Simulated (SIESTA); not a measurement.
Runs of SIESTA 5.4.2 on FeSb2. The structure is orthorhombic, space group Pnnm (No. 58). Conventional cell: a = 5.823 Å, b = 6.523 Å, c = 3.194 Å, α = 90.00°, β = 90.00°, γ = 90.00°. Around Sb (site symmetry m) lie 3 Fe at 2.57 to 2.59 Å and 1 Sb at 2.88 Å. Around Fe (site symmetry 2/m) lie 6 Sb at 2.57 to 2.59 Å. 

| task | level | potentials or basis | gap on the mesh (eV) | pressure (GPa) | moment (μB) | largest force (eV/Å) |
| --- | --- | --- | --- | --- | --- | --- |
| band structure | LDA | PseudoDojo 0.4 standard (LDA files), DZP (energy shift 0.003 Ry; two zetas on semicore shells) | none | (a) | 1.23 | (b) |
| band structure | PBEsol | PseudoDojo 0.4 standard (PBEsol files), DZP (energy shift 0.003 Ry; two zetas on semicore shells) | none | -0.6 | 1.74 | 0.38 |
| band structure | BLYP | PseudoDojo 0.4 standard (PBE files), DZP (energy shift 0.003 Ry; two zetas on semicore shells) | none | 10.7 | 1.72 | 0.29 |
| single point | PBEsol | PseudoDojo 0.4 standard (PBEsol files), DZP (energy shift 0.003 Ry; two zetas on semicore shells) | none | -0.6 | 1.74 | 0.38 |

Alike in all rows: spin collinear, ferromagnetic start; cell as given; k mesh 5 × 4 × 8; smearing fermi-dirac 0.05 eV; grid cutoff 800 Ry; energy shift 0.003 Ry.

Fill in the values left out.

(a) -4.1; (b) 0.44.

Caveats: short orbitals over semicore shells can move pressures by several GPa; the basis of atomic orbitals isn't converged, which shifts pressures, moduli and gaps; only a ferromagnetic start was run, and an antiferromagnetic order may lie lower in energy; the potentials were made for another functional, which shifts forces and pressure (some runs).

A k mesh can miss the band edges, and the runs leave out spin-orbit coupling on Sb.

A gap of «none» marks a metal or a gap under the smearing width.

Not every run made on this cell is shown here.

Wall time of the runs with 6 atoms in the input: BLYP band structure, 7.4 min; PBEsol single point, 8.7 min; PBEsol band structure, 10 min; LDA band structure, 13 min. They ran on one thread of various AMD EPYC, Arm Neoverse and Intel Xeon processors. Launch command of the longest: `siesta < FeSb2.fdf > FeSb2.out 2>&1`. This isn't a like-for-like benchmark. The hosts were shared, so the times are rough.
